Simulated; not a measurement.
**Band table of Ba2N**

```xyz
3
Lattice="1.7961 1.0370 6.8146 -1.7961 1.0370 6.8146 0.0000 -2.0739 6.8146" Properties=species:S:1:pos:R:3 pbc="T T T"
Ba    0.0000    0.0000   14.9634
Ba    0.0000    0.0000    5.4805
N     0.0000    0.0000    0.0000
```

The base volume is that of a database entry, so it needn't be at zero pressure; the structure needn't be the stable phase, at rest or compressed.

Level of theory: DFT with r²SCAN, scalar-relativistic, in the program; a Γ-centred 10×10×10 k mesh, Fermi–Dirac smearing of 0.05 eV, no spin polarisation. LAPW: all electrons, basis error target 1 meV/atom.

This run: volume at 0.7 of the series' base cell.

Spin–orbit coupling is left out, which matters for the heavy atoms.

Path points, in fractions of the reciprocal vectors: Γ (0.000, 0.000, 0.000), T (0.500, 0.500, 0.500), H2 (0.818, 0.182, 0.500), H0 (0.500, -0.182, 0.182), L (0.500, 0.000, 0.000), S0 (0.341, -0.341, 0.000), S2 (0.659, 0.000, 0.341), F (0.500, 0.000, 0.500). The distance column jumps between branches of the path. Levels in eV from the Fermi level; bands 22 to 36, counted from the lowest band of the run. The gap is zero, the pressure 19.56 GPa.

```
# k(1/Å) point b22 b23 b24 b25 b26 b27 b28 b29 b30 b31 b32 b33 b34 b35 b36
0.000 Γ -16.71 -12.75 -12.75 -12.73 -12.56 -12.56 -11.18 -3.63 -3.24 -3.24 -1.13 2.18 2.53 2.90 2.90
0.077 - -16.70 -12.76 -12.75 -12.75 -12.56 -12.56 -11.17 -3.64 -3.24 -3.24 -1.09 2.14 2.53 2.91 2.91
0.154 - -16.68 -12.82 -12.75 -12.75 -12.56 -12.56 -11.13 -3.64 -3.24 -3.24 -1.00 2.03 2.53 2.92 2.92
0.231 - -16.66 -12.90 -12.75 -12.75 -12.57 -12.57 -11.08 -3.64 -3.24 -3.24 -0.86 1.89 2.53 2.94 2.94
0.307 - -16.63 -12.98 -12.74 -12.74 -12.57 -12.57 -11.04 -3.65 -3.24 -3.24 -0.72 1.74 2.53 2.96 2.96
0.384 - -16.61 -13.03 -12.74 -12.74 -12.57 -12.57 -11.01 -3.65 -3.24 -3.24 -0.60 1.63 2.53 2.98 2.98
0.461 T -16.60 -13.05 -12.74 -12.74 -12.57 -12.57 -11.00 -3.65 -3.24 -3.24 -0.55 1.59 2.53 2.98 2.98
0.646 - -16.60 -13.21 -13.01 -12.86 -12.70 -12.57 -10.85 -3.44 -3.16 -3.12 -0.59 1.81 1.87 3.18 3.64
0.832 - -16.64 -13.77 -13.58 -12.87 -12.85 -12.70 -10.75 -3.20 -2.84 -2.71 -0.59 1.28 2.12 3.02 3.99
1.017 - -16.79 -14.38 -13.99 -13.09 -13.02 -12.78 -10.81 -3.06 -2.45 -2.32 -0.35 1.39 1.61 3.05 4.52
1.202 - -17.02 -14.81 -14.24 -13.39 -13.28 -12.80 -10.89 -2.97 -2.29 -1.88 0.11 1.14 1.93 3.12 3.80
1.388 - -17.18 -14.95 -14.56 -13.79 -13.23 -12.88 -10.90 -2.78 -2.07 -1.78 0.80 0.99 2.29 3.16 3.26
1.573 H2 -17.21 -14.87 -14.81 -14.11 -13.08 -13.01 -10.87 -2.42 -2.00 -1.91 1.14 1.64 2.04 3.00 3.00
1.894 H0 -17.21 -14.87 -14.81 -14.11 -13.08 -13.01 -10.87 -2.42 -2.00 -1.91 1.14 1.64 2.04 3.00 3.00
2.001 - -17.21 -14.85 -14.81 -14.13 -13.09 -13.01 -10.86 -2.18 -2.18 -1.92 1.28 1.71 2.20 2.40 3.03
2.107 - -17.22 -14.92 -14.68 -14.00 -13.14 -12.98 -10.89 -2.33 -2.07 -1.97 1.23 1.60 1.97 2.28 3.42
2.213 - -17.25 -15.03 -14.44 -13.83 -13.12 -12.97 -11.00 -2.42 -2.33 -1.83 0.83 1.57 1.97 2.29 4.05
2.319 - -17.29 -15.12 -14.12 -13.74 -13.01 -12.98 -11.17 -2.65 -2.43 -1.75 0.40 1.55 2.05 2.46 4.13
2.425 - -17.32 -15.18 -13.82 -13.71 -13.00 -12.88 -11.36 -2.91 -2.40 -1.71 0.11 1.51 2.10 2.71 3.89
2.531 L -17.33 -15.21 -13.71 -13.69 -13.02 -12.83 -11.44 -3.01 -2.38 -1.70 0.00 1.50 2.12 2.83 3.81
2.702 - -17.23 -15.11 -13.79 -13.64 -12.94 -12.80 -11.34 -2.98 -2.41 -1.77 0.10 0.91 2.67 2.82 3.84
2.872 - -17.00 -14.83 -13.84 -13.51 -12.82 -12.73 -11.11 -3.00 -2.52 -1.97 0.29 0.39 2.68 3.16 3.78
3.042 - -16.78 -14.38 -13.64 -13.30 -12.74 -12.64 -10.88 -3.16 -2.72 -2.30 -0.04 0.73 2.56 3.26 3.47
3.212 - -16.69 -13.76 -13.24 -13.07 -12.69 -12.57 -10.82 -3.35 -2.96 -2.81 -0.41 1.24 2.65 2.90 3.43
3.383 - -16.70 -13.09 -12.86 -12.83 -12.67 -12.54 -10.99 -3.47 -3.24 -3.16 -0.88 1.92 2.38 3.01 3.05
3.553 Γ -16.71 -12.75 -12.75 -12.73 -12.56 -12.56 -11.18 -3.63 -3.24 -3.24 -1.13 2.18 2.53 2.90 2.90
3.752 - -16.69 -13.13 -13.09 -12.73 -12.68 -12.57 -10.95 -3.41 -3.27 -3.10 -0.79 1.81 2.42 2.98 3.09
3.951 - -16.71 -13.80 -13.77 -12.91 -12.77 -12.64 -10.78 -3.14 -3.06 -2.63 -0.14 1.21 2.65 2.75 2.92
4.149 - -16.85 -14.44 -14.18 -13.21 -13.10 -12.64 -10.80 -2.89 -2.54 -2.34 0.40 1.08 1.97 2.92 3.08
4.348 - -17.07 -14.82 -14.40 -13.54 -13.40 -12.72 -10.85 -2.63 -2.19 -2.06 0.63 1.39 1.63 2.76 3.36
4.547 - -17.19 -14.88 -14.71 -13.97 -13.26 -12.87 -10.86 -2.34 -2.03 -2.00 0.95 1.74 2.07 2.29 3.28
4.746 S0 -17.21 -14.84 -14.83 -14.13 -13.06 -13.03 -10.86 -2.34 -2.07 -1.90 1.16 1.82 1.97 2.75 3.08
5.057 S2 -17.21 -14.84 -14.83 -14.13 -13.06 -13.03 -10.86 -2.34 -2.07 -1.90 1.16 1.82 1.97 2.75 3.08
5.150 - -17.22 -14.91 -14.76 -14.01 -13.13 -12.95 -10.90 -2.47 -2.01 -1.96 0.81 1.71 2.07 2.90 3.47
5.242 - -17.24 -15.01 -14.59 -13.85 -13.15 -12.90 -10.98 -2.54 -2.14 -1.99 0.36 1.70 2.01 3.28 3.70
5.335 - -17.28 -15.11 -14.33 -13.72 -13.09 -12.87 -11.11 -2.56 -2.40 -2.00 -0.03 1.78 1.79 3.79 3.82
5.428 - -17.32 -15.19 -14.05 -13.68 -12.97 -12.86 -11.29 -2.68 -2.52 -2.02 -0.33 1.52 1.91 3.93 4.38
5.520 - -17.34 -15.24 -13.81 -13.67 -12.87 -12.85 -11.44 -2.89 -2.46 -2.03 -0.52 1.31 2.01 4.01 4.99
5.613 F -17.35 -15.26 -13.71 -13.67 -12.88 -12.80 -11.51 -2.97 -2.44 -2.03 -0.58 1.22 2.05 4.04 5.49
```

The run behind this (3 atoms in its input) took 1.9 min (wall time) on one thread of Arm Neoverse V1, with a peak memory of 0.82 GiB. The command was `dft run input.yaml --threads 1 --pin off --max-ram 3072MiB --backend cpu --events-out ev --progress --plain --runs-dir out`. The host was shared, so the time is rough. The program was a development build.
